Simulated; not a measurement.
# NdN (Fm-3m): a series of runs

The runs below take NdN through single point, equation of state, with r2SCAN.

Program: an electronic-structure code. These are calculated values, not measurements. Logs are shortened: lines on timing, memory, paths and dates and some standing lists are left out, and cuts for length are marked.

### 1 The crystal as given

Symmetry: Fm-3m, No. 225, cubic system. Conventional cell: a = 5.132 Å, b = 5.132 Å, c = 5.132 Å, α = 90.00°, β = 90.00°, γ = 90.00°. Nd (site symmetry m-3m) has 6 N at 2.57 Å as nearest neighbours. N (site symmetry m-3m) has 6 Nd at 2.57 Å as nearest neighbours.

### 2 Single point, r2SCAN, collinear spin, ferromagnetic start, 15.88 Å³/atom (volume scaled by 0.94)

input.yaml reads:

```yaml
crystal:
  lattice:
    - [0.0, 2.513617955, 2.513617955]
    - [2.513617955, 0.0, 2.513617955]
    - [2.513617955, 2.513617955, 0.0]
  atoms:
    - { symbol: Nd, position: [0.5, 0.5, 0.5], spin: 3.0 }
    - { symbol: "N", position: [0.0, 0.0, 0.0] }
hamiltonian:
  xc: r2scan
  pseudopotentials: { kind: paw }
magnetization:
  spin_polarized: true
kpoints:
  mp_grid: { grid: [9, 9, 9] }
scf:
  occupations: { method: fermi_dirac, width: 0.05 }
output:
  forces: true
  stress: true
  eigenvalues: true
  write_density: true
  write_potential: true
  elf: true
  volumetric_format: npy
```

Potentials or basis: built-in PAW.

Started as:

```console
> dft run input.yaml --threads 2 --pin off --max-ram 5632MiB --backend cpu --events-out ev --progress --plain --runs-dir out
```

The program printed:

```text
Warning: where an SCF of this run starts from atoms to list the orders of its open shells, Nd (site 0, from 0) starts with 3.13 μB on its 4f shell, in the place of the 3.00 μB that the deck gives it: an open f shell starts with all that it can hold by Hund's first rule. To start from spheres of the given moment, type scf.initial_density.shell_occupations: []
Warning: RAYON_NUM_THREADS=2 ignored (pool sized by the plan → 2); use --threads N
band count auto-derived: 18 (N_el = 19.0; filled up to band 10; 15 by the electrons, moments and atoms)
Engine: dft, x86_64-unknown-linux-gnu
Pseudopotentials: kind: paw
Pseudopotential: Nd, paw, valence charge 14, recommended cutoff 500 eV (meta_gga), Nd.paw
Pseudopotential: N, paw, valence charge 5, recommended cutoff 500 eV (meta_gga), N.paw
Functional definition: r2SCAN
  parameter k0 = 0.174
  parameter k1 = 0.065
  parameter a1 = 4.9479
  exchange = r2scan_x(k0 = k0, k1 = k1, a1 = a1)
  correlation = r2scan_c
Crystal: 2 atoms, lattice volume = 31.763 Å³
Basis set: ecut = 500 eV, 869 PW (Γ), exchange–correlation on 108×108×108 points (64 copies of the dense FFT grid, shifted against one another)
Bands: 18, of which v1, the nominal top of the filled ones, is band 10 counted from 1 (9 counted from 0)
Symmetry: 48 space group operations
Space group: Fm-3m (ITA 225), of the structure as read, at distance tolerance 3.2e-5 Å
Magnetic group: BNS 225.116 (UNI 1618), of the structure as read, at distance tolerance 3.2e-5 Å
k-points: 35 of 729
Non-local potential: Nd, projectors of the file, l = 0: 3, l = 1: 2, l = 2: 2, l = 3: 3
Non-local potential: N, projectors of the file, l = 0: 2, l = 1: 2, l = 2: 1
PAW form: soft (Blöchl's): semilocal exchange-correlation on the pseudo side does not see the compensation charge
PAW frozen core: Nd, regenerated for the run's functional (the file was generated under x = pbe(κ = 0.804, μ = 0.2195149727645171), c = pbe(β = 0.06672455060314922))
PAW frozen core: N, regenerated for the run's functional (the file was generated under x = pbe(κ = 0.804, μ = 0.2195149727645171), c = pbe(β = 0.06672455060314922))
PAW one-centre angular grid: Nd, 2702 points (default); XC on 224 Gauss nodes
PAW one-centre angular grid: N, 302 points (default); XC on 160 Gauss nodes
Initial density: superposition of atomic densities (chi_scale 0.1, normalization cell, long waves kept (reshape's long-wave potential 0.00 eV rms))
Starting moments: Σ|m| = 3 μB on 1 of 2 sites
[... 23 lines left out ...]
Mixer restart at iter 14: flushing history
SCF iter  15: F=—  HF=-7731.833388 eV  |F-HF|=—  |Δ(HF+E_count)|=         —  Δρ=1.34e-2 (↑1.34e-2 ↓1.70e-3)  dr2=1.69e-2  dr2_τ=7.97e-4  dr2_m=1.35e-2  M=2.996 μB ∫|m|=3.518 μB  ethr=2.63e-4  ⟨swp⟩=3.0  Hψ=3150  notcnv=0  defer=49
Mixer restart at iter 15: flushing history
SCF iter  16: F=—  HF=-7733.333547 eV  |F-HF|=—  |Δ(HF+E_count)|=         —  Δρ=5.44e-5 (↑5.44e-5 ↓3.43e-5)  dr2=1.86e-6  dr2_τ=2.31e-8  dr2_m=8.48e-8  M=2.999 μB ∫|m|=3.269 μB  β_m=1.00  ethr=4.09e-9  ⟨swp⟩=5.0  Hψ=5393  notcnv=0  defer=27
SCF iter  17: F=—  HF=-7733.333547 eV  |F-HF|=—  |Δ(HF+E_count)|=   4.60e-7  Δρ=2.37e-5 (↑2.04e-5 ↓2.37e-5)  dr2=1.32e-7  dr2_τ=1.48e-8  dr2_m=4.31e-8  M=2.999 μB ∫|m|=3.269 μB  β_m=1.00  ethr=4.09e-9  ⟨swp⟩=2.1  Hψ=2221  notcnv=0  defer=29  κ⁻¹=1.0e0(r=1)
SCF iter  18: F=—  HF=-7733.333547 eV  |F-HF|=—  |Δ(HF+E_count)|=   1.36e-8  Δρ=1.49e-5 (↑1.49e-5 ↓1.46e-5)  dr2=9.60e-8  dr2_τ=3.84e-9  dr2_m=1.35e-9  M=2.999 μB ∫|m|=3.269 μB  β_m=1.00  ethr=6.93e-10  ⟨swp⟩=1.5  Hψ=1435  notcnv=0  defer=29  κ⁻¹=2.3e-2(r=2)
SCF iter  19: F=—  HF=-7733.333547 eV  |F-HF|=—  |Δ(HF+E_count)|=   5.61e-8  Δρ=1.21e-5 (↑1.21e-5 ↓7.41e-6)  dr2=6.30e-8  dr2_τ=1.43e-9  dr2_m=3.66e-9  M=2.999 μB ∫|m|=3.269 μB  β_m=1.00  ethr=5.05e-10  ⟨swp⟩=2.2  Hψ=1775  notcnv=0  defer=29  κ⁻¹=5.8e-3(r=3)
SCF iter  20: F=—  HF=-7733.333547 eV  |F-HF|=—  |Δ(HF+E_count)|=   1.27e-7  Δρ=1.66e-5 (↑1.66e-5 ↓4.79e-6)  dr2=1.42e-7  dr2_τ=7.04e-10  dr2_m=1.05e-8  M=2.999 μB ∫|m|=3.269 μB  β_m=1.00  ethr=3.31e-10  ⟨swp⟩=2.2  Hψ=1872  notcnv=0  defer=29  κ⁻¹=4.4e-4(r=4)
SCF iter  21: F=-7733.333547 eV  HF=-7733.333547 eV  |F-HF|=4.92e-8  |Δ(HF+E_count)|=   2.06e-8  Δρ=9.91e-6 (↑9.91e-6 ↓3.10e-6)  dr2=5.16e-8  dr2_τ=2.01e-10  dr2_m=3.55e-9  M=2.999 μB ∫|m|=3.269 μB  ethr=3.31e-10  ⟨swp⟩=9.0  Hψ=7187  notcnv=0
SCF 1 converged in 21 iterations: F = -7733.333547 eV  dr2 = 5.16e-8
this state was not tested for a lower state beside it, because the mixer in use, unlike msr1, does not test its closes by its own steps (another_mixer; see scf.mixing.algorithm and scf.lower_state_search)
SCF converged after 21 iterations
Magnetization: 2.9989 μB (10.9994 up, 8.0006 down)
Absolute magnetization: 3.2675 μB (∫|ρ↑−ρ↓|, with the PAW one-centre terms)
Spin contamination: 0.0218 ħ² per cell (⟨S²⟩ above its minimum at these occupations)
Per-site moments (μB) at R_I (Å): [(2.936477064352735, 1.0368674064375), (-0.1316112662829961, 1.0368674064375)]
Free energy (F): -7733.333547 eV
Harris-Foulkes:  -7733.333547 eV  (|F-HF|=4.92e-8)
Internal energy: -7733.331828 eV  (E = F + TS)
E sigma→0 (E₀):  -7733.332688 eV
Entropy (-TS):   -0.001719 eV (-0.859 meV/atom)
Fermi energy:    14.479747 eV
--- Per-component energies (eV) ---
  E_band       = 53.652977
  E_kinetic    = 497.017759
  E_local      = -677.726389  (includes V_loc(G=0)·N_el)
  E_nonlocal   = 84.737473
  E_hartree    = 262.673959
  E_xc         = -282.270447
  E_vxc        = -361.740720  (∫ρ·V_xc dr)
  E_paw        = -5948.235216  (= ΣΔE_a)
  E_vpaw       = -33.163338  (= ΣTr[D̂ρ^β])
  E_aug_tail   = 0.000017  (compensation charges beyond the density's cutoff)
  E_vtau       = 19.174897  (kinetic-family band-sum trace: ∫τ·v_τ [+ j·A + Jᵃ·Aᵃ] dr)
  E_ewald      = -1669.640490
  E_core_change = 0.111504  (= ΣΔE_core)
  E_smearing   = -0.001719  (= −TS)
  E_closure    = 0.000000  (closes the sum)
  Σ components = -7733.333547   (vs F -7733.333547, Δ=0.00e0)
--- Forces (eV/Å), atoms counted from 1 ---
  atom   1  Nd     0.00000000    -0.00000000    -0.00000000
  atom   2  N     -0.00000000     0.00000000    -0.00000000
  max |Σ_I F_I| component: 3.04e-29 eV/Å
--- Stress (GPa, compression-positive) ---
        7.551986       0.000000       0.000000
        0.000000       7.551986       0.000000
        0.000000       0.000000       7.551986
  P = ⅓ Tr σ = 7.5520 GPa (75.520 kbar)
--- Band table (eV; the first three rows and the last of 70) ---
  k-point 0 ↑: bands = ["-23.2781", "-3.2684", "-3.2684", "-3.2684", "0.9109", "13.2499", "13.2499", "13.2499", "13.9029", "13.9029", "13.9029", "16.3411", "17.1302", "17.1302", "17.1302", "17.2242", "17.2242", "17.2242"]
  k-point 1 ↑: bands = ["-23.2531", "-3.6119", "-3.2840", "-3.2840", "1.2496", "12.8324", "13.0213", "13.0213", "13.8530", "13.8530", "13.9042", "16.1009", "16.7393", "16.7705", "16.7705", "17.6013", "17.6013", "17.8406"]
  k-point 2 ↑: bands = ["-23.1893", "-4.3221", "-3.3232", "-3.3232", "1.9472", "11.8948", "12.4897", "12.4897", "13.7536", "13.7536", "13.9075", "15.8550", "16.3918", "16.3918", "16.6860", "18.4787", "18.5073", "18.5073"]
  k-point 34 ↓: bands = ["-21.5264", "-3.6196", "-3.1913", "-2.9981", "1.7550", "11.8152", "13.3046", "13.3997", "16.7370", "17.1533", "17.5404", "17.5957", "18.0001", "18.1396", "18.6761", "19.3289", "20.0071", "22.5296"]
```

Run time: 12 s. Hardware: 2 threads of Intel Xeon Platinum 8259CL at 2.50GHz (Skylake/Cascade Lake), shared host; peak memory 0.53 GiB.

Results:

* Free energy: -7733.3335 eV
* Pressure: 7.6 GPa
* Band gap on the k mesh: none (metal or under the smearing width)
* Net moment: 3.00 μB per cell
* Absolute moment: 3.27 μB per cell
* Site moments: Nd +2.94; N -0.13 μB

Caveat: the magnetic or orbital state may not be the lowest; spin-orbit coupling is left out, which moves the levels of the heavy elements; without U or exact exchange the f levels are misplaced, which can close gaps and shift moments and volumes; the PAW data sets come from PBE, with cores solved anew for the run's functional, which leaves a small shift of forces and pressure.

### 3 Single point, r2SCAN, collinear spin, ferromagnetic start, 16.22 Å³/atom (volume scaled by 0.96)

Edit input.yaml of step 2 so:

```diff
@@ -2,5 +2,5 @@
   lattice:
-    - [0.0, 2.513617955, 2.513617955]
-    - [2.513617955, 0.0, 2.513617955]
-    - [2.513617955, 2.513617955, 0.0]
+    - [0.0, 2.5313200731, 2.5313200731]
+    - [2.5313200731, 0.0, 2.5313200731]
+    - [2.5313200731, 2.5313200731, 0.0]
   atoms:
@@ -21,5 +21 @@
   eigenvalues: true
-  write_density: true
-  write_potential: true
-  elf: true
-  volumetric_format: npy
```

Potentials or basis: built-in PAW.

Started as:

```console
> dft run input.yaml --threads 2 --pin off --max-ram 5632MiB --backend cpu --events-out ev --progress --plain --runs-dir out
```

Wall time 11 s (2 threads of Intel Xeon Platinum 8259CL at 2.50GHz (Skylake/Cascade Lake), shared host); peak memory 0.49 GiB.

The run converged. Its results:

```
Free energy            : -7733.3582 eV
Pressure               : 4.2 GPa
Band gap on the k mesh : none (metal or under the smearing width)
Net moment             : 3.00 μB per cell
Absolute moment        : 3.27 μB per cell
Site moments           : Nd +2.95; N -0.13 μB
```

Caveat: the magnetic or orbital state may not be the lowest; spin-orbit coupling is left out, which moves the levels of the heavy elements; without U or exact exchange the f levels are misplaced, which can close gaps and shift moments and volumes; the PAW data sets come from PBE, with cores solved anew for the run's functional, which leaves a small shift of forces and pressure.

### 4 Single point, r2SCAN, collinear spin, ferromagnetic start, 16.56 Å³/atom (volume scaled by 0.98)

Edit input.yaml of step 3 so:

```diff
@@ -2,5 +2,5 @@
   lattice:
-    - [0.0, 2.5313200731, 2.5313200731]
-    - [2.5313200731, 0.0, 2.5313200731]
-    - [2.5313200731, 2.5313200731, 0.0]
+    - [0.0, 2.5487780046, 2.5487780046]
+    - [2.5487780046, 0.0, 2.5487780046]
+    - [2.5487780046, 2.5487780046, 0.0]
   atoms:
@@ -21 +21,5 @@
   eigenvalues: true
+  write_density: true
+  write_potential: true
+  elf: true
+  volumetric_format: npy
```

Started as:

```console
> dft run input.yaml --threads 2 --pin off --max-ram 5632MiB --backend cpu --events-out ev --progress --plain --runs-dir out
```

It took 13 s on 2 threads of Intel Xeon Platinum 8259CL at 2.50GHz (Skylake/Cascade Lake), shared host; peak memory 0.52 GiB.

The run converged. Its results:

```yaml
Free_energy: -7733.3692 eV
Pressure: 1.1 GPa
Band_gap_on_the_k_mesh: none (metal or under the smearing width)
Net_moment: 3.00 μB per cell
Absolute_moment: 3.27 μB per cell
Site_moments: Nd +2.96; N -0.13 μB
```

Caveat: the magnetic or orbital state may not be the lowest; spin-orbit coupling is left out, which moves the levels of the heavy elements; without U or exact exchange the f levels are misplaced, which can close gaps and shift moments and volumes; the PAW data sets come from PBE, with cores solved anew for the run's functional, which leaves a small shift of forces and pressure.

### 5 Single point, r2SCAN, collinear spin, ferromagnetic start, 16.90 Å³/atom

Edit input.yaml of step 4 so:

```diff
@@ -2,5 +2,5 @@
   lattice:
-    - [0.0, 2.5487780046, 2.5487780046]
-    - [2.5487780046, 0.0, 2.5487780046]
-    - [2.5487780046, 2.5487780046, 0.0]
+    - [0.0, 2.566, 2.566]
+    - [2.566, 0.0, 2.566]
+    - [2.566, 2.566, 0.0]
   atoms:
@@ -21,5 +21 @@
   eigenvalues: true
-  write_density: true
-  write_potential: true
-  elf: true
-  volumetric_format: npy
```

Started as:

```console
> dft run input.yaml --threads 2 --pin off --max-ram 5632MiB --backend cpu --events-out ev --progress --plain --runs-dir out
```

Wall time 12 s (2 threads of Intel Xeon Platinum 8259CL at 2.50GHz (Skylake/Cascade Lake), shared host); peak memory 0.52 GiB.

Results (log left out):

* Free energy: -7733.3677 eV
* Pressure: -1.7 GPa
* Band gap on the k mesh: none (metal or under the smearing width)
* Net moment: 3.00 μB per cell
* Absolute moment: 3.27 μB per cell
* Site moments: Nd +2.96; N -0.13 μB

Caveat: the magnetic or orbital state may not be the lowest; spin-orbit coupling is left out, which moves the levels of the heavy elements; without U or exact exchange the f levels are misplaced, which can close gaps and shift moments and volumes; the PAW data sets come from PBE, with cores solved anew for the run's functional, which leaves a small shift of forces and pressure.

### 6 Single point, r2SCAN, collinear spin, ferromagnetic start, 17.23 Å³/atom (volume scaled by 1.02)

Edit input.yaml of step 5 so:

```diff
@@ -2,5 +2,5 @@
   lattice:
-    - [0.0, 2.566, 2.566]
-    - [2.566, 0.0, 2.566]
-    - [2.566, 2.566, 0.0]
+    - [0.0, 2.5829938727, 2.5829938727]
+    - [2.5829938727, 0.0, 2.5829938727]
+    - [2.5829938727, 2.5829938727, 0.0]
   atoms:
@@ -21 +21,5 @@
   eigenvalues: true
+  write_density: true
+  write_potential: true
+  elf: true
+  volumetric_format: npy
```

Potentials or basis: built-in PAW.

Started as:

```console
> dft run input.yaml --threads 2 --pin off --max-ram 5632MiB --backend cpu --events-out ev --progress --plain --runs-dir out
```

It took 13 s on 2 threads of Intel Xeon Platinum 8259CL at 2.50GHz (Skylake/Cascade Lake), shared host; peak memory 0.53 GiB.

Results (log left out):

- Free energy: -7733.3552 eV
- Pressure: -4.2 GPa
- Band gap on the k mesh: none (metal or under the smearing width)
- Net moment: 3.00 μB per cell
- Absolute moment: 3.27 μB per cell
- Site moments: Nd +2.97; N -0.13 μB

Caveat: the magnetic or orbital state may not be the lowest; spin-orbit coupling is left out, which moves the levels of the heavy elements; without U or exact exchange the f levels are misplaced, which can close gaps and shift moments and volumes; the PAW data sets come from PBE, with cores solved anew for the run's functional, which leaves a small shift of forces and pressure.

### 7 Single point, r2SCAN, collinear spin, ferromagnetic start, 17.57 Å³/atom (volume scaled by 1.04)

Edit input.yaml of step 6 so:

```diff
@@ -2,5 +2,5 @@
   lattice:
-    - [0.0, 2.5829938727, 2.5829938727]
-    - [2.5829938727, 0.0, 2.5829938727]
-    - [2.5829938727, 2.5829938727, 0.0]
+    - [0.0, 2.5997670302, 2.5997670302]
+    - [2.5997670302, 0.0, 2.5997670302]
+    - [2.5997670302, 2.5997670302, 0.0]
   atoms:
@@ -21,5 +21 @@
   eigenvalues: true
-  write_density: true
-  write_potential: true
-  elf: true
-  volumetric_format: npy
```

Started as:

```console
> dft run input.yaml --threads 2 --pin off --max-ram 5632MiB --backend cpu --events-out ev --progress --plain --runs-dir out
```

It took 12 s on 2 threads of Intel Xeon Platinum 8259CL at 2.50GHz (Skylake/Cascade Lake), shared host; peak memory 0.52 GiB.

Results (log left out):

* Free energy: -7733.3326 eV
* Pressure: -6.5 GPa
* Band gap on the k mesh: 0.14 eV, direct
* Net moment: 3.00 μB per cell
* Absolute moment: 3.27 μB per cell
* Site moments: Nd +2.98; N -0.13 μB

Caveat: the magnetic or orbital state may not be the lowest; odd divisions of the mesh miss points on the zone boundary, where band edges often lie, so the gap on the mesh can be too wide; spin-orbit coupling is left out, which moves the levels of the heavy elements; without U or exact exchange the f levels are misplaced, which can close gaps and shift moments and volumes; the PAW data sets come from PBE, with cores solved anew for the run's functional, which leaves a small shift of forces and pressure.

### 8 Single point, r2SCAN, collinear spin, ferromagnetic start, 17.91 Å³/atom (volume scaled by 1.06)

Edit input.yaml of step 7 so:

```diff
@@ -2,5 +2,5 @@
   lattice:
-    - [0.0, 2.5997670302, 2.5997670302]
-    - [2.5997670302, 0.0, 2.5997670302]
-    - [2.5997670302, 2.5997670302, 0.0]
+    - [0.0, 2.6163265023, 2.6163265023]
+    - [2.6163265023, 0.0, 2.6163265023]
+    - [2.6163265023, 2.6163265023, 0.0]
   atoms:
```

Started as:

```console
> dft run input.yaml --threads 2 --pin off --max-ram 5632MiB --backend cpu --events-out ev --progress --plain --runs-dir out
```

Run time: 12 s. Hardware: 2 threads of Intel Xeon Platinum 8259CL at 2.50GHz (Skylake/Cascade Lake), shared host; peak memory 0.51 GiB.

The run converged. Its results:

* Free energy: -7733.3010 eV
* Pressure: -8.5 GPa
* Band gap on the k mesh: 0.22 eV, direct
* Net moment: 3.00 μB per cell
* Absolute moment: 3.27 μB per cell
* Site moments: Nd +2.99; N -0.13 μB

Caveat: the magnetic or orbital state may not be the lowest; odd divisions of the mesh miss points on the zone boundary, where band edges often lie, so the gap on the mesh can be too wide; spin-orbit coupling is left out, which moves the levels of the heavy elements; without U or exact exchange the f levels are misplaced, which can close gaps and shift moments and volumes; the PAW data sets come from PBE, with cores solved anew for the run's functional, which leaves a small shift of forces and pressure.

### 9 Equation of state, r2SCAN, collinear spin, ferromagnetic start

Potentials or basis: built-in PAW.

No new run: the results of the series are fitted here.

What came out:

| Quantity | Value |
| --- | --- |
| Equilibrium volume | 16.68 Å³/atom |
| Bulk modulus | 139 GPa |
| Pressure derivative of the bulk modulus | 4.2 |

Energy against volume, from the lowest point:
```csv
volume (Å³/atom),energy (meV/atom)
15.882,17.81
16.220,5.49
16.558,0.00
16.895,0.71
17.233,7.00
17.571,18.26
17.909,34.06
```

Caveat: the magnetic or orbital state may not be the lowest; the PAW data sets were made with another functional, which shifts forces and pressure a little; spin-orbit coupling is left out, which moves the levels of the heavy elements; without U or exact exchange the f levels are misplaced, which can close gaps and shift moments and volumes. The state reached can hang on the start; a lower one may exist.
